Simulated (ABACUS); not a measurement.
The system is GaP.

```
CELL_PARAMETERS angstrom
0.00000 2.72525 2.72525
2.72525 0.00000 2.72525
2.72525 2.72525 0.00000
ATOMIC_POSITIONS crystal
Ga 0.00000 0.00000 0.00000
P 0.75000 0.75000 0.75000
```

| Property | Result |
| --- | --- |
| Program | ABACUS 3.10.1 |
| Task | single point |
| Functional | PBE |
| Potentials or basis | PseudoDojo NC SR 0.4.1 PBE standard |
| Cutoff | 1361 eV |
| Density cutoff | 5442 eV |
| Basis | DZP LCAO (the cutoffs set its grid) |
| k mesh | 8 × 8 × 8 |
| Occupations | fermi-dirac, width 0.05 eV |
| Spin | no spin polarisation |

On this cell: pressure 4.0 GPa; largest force zero by symmetry; band gap on the k mesh 1.66 eV, indirect (least direct gap 2.02 eV).

The same run follows on a disturbed copy (atoms moved at random, drawn with an rms of 0.05 Å):

```
CELL_PARAMETERS angstrom
0.00000 2.72525 2.72525
2.72525 0.00000 2.72525
2.72525 2.72525 0.00000
ATOMIC_POSITIONS crystal
Ga 0.99861 0.98428 0.01741
P 0.74762 0.74713 0.75281
```

What changes?

The energy moves by +8.1 meV/atom; pressure 4.1 GPa; largest force 0.609 eV/Å; band gap on the k mesh 1.46 eV, indirect (least direct gap 1.86 eV).

Forces on the atoms (eV/Å):
```
Ga  -0.100 -0.476  0.366
P    0.100  0.476 -0.366
```

Stress tensor (GPa, compression positive):
```
 4.15  1.21 -1.57
 1.21  4.06 -0.31
-1.57 -0.31  4.10
```

Caveats: the atomic orbitals were generated for these runs and aren't a published set; the basis of atomic orbitals isn't converged, which shifts pressures, moduli and gaps.

A k mesh can miss the band edges.

Of two timed runs behind this (PBE single point; inputs of 2 atoms), the shorter took 6.2 s of wall time and the longer 8.5 s, on 4 MPI ranks of Intel Xeon Platinum 8259CL (Skylake/Cascade Lake). Launch command: `OMP_NUM_THREADS=1 mpirun -np 4 abacus > log`. The hosts were shared with other jobs.
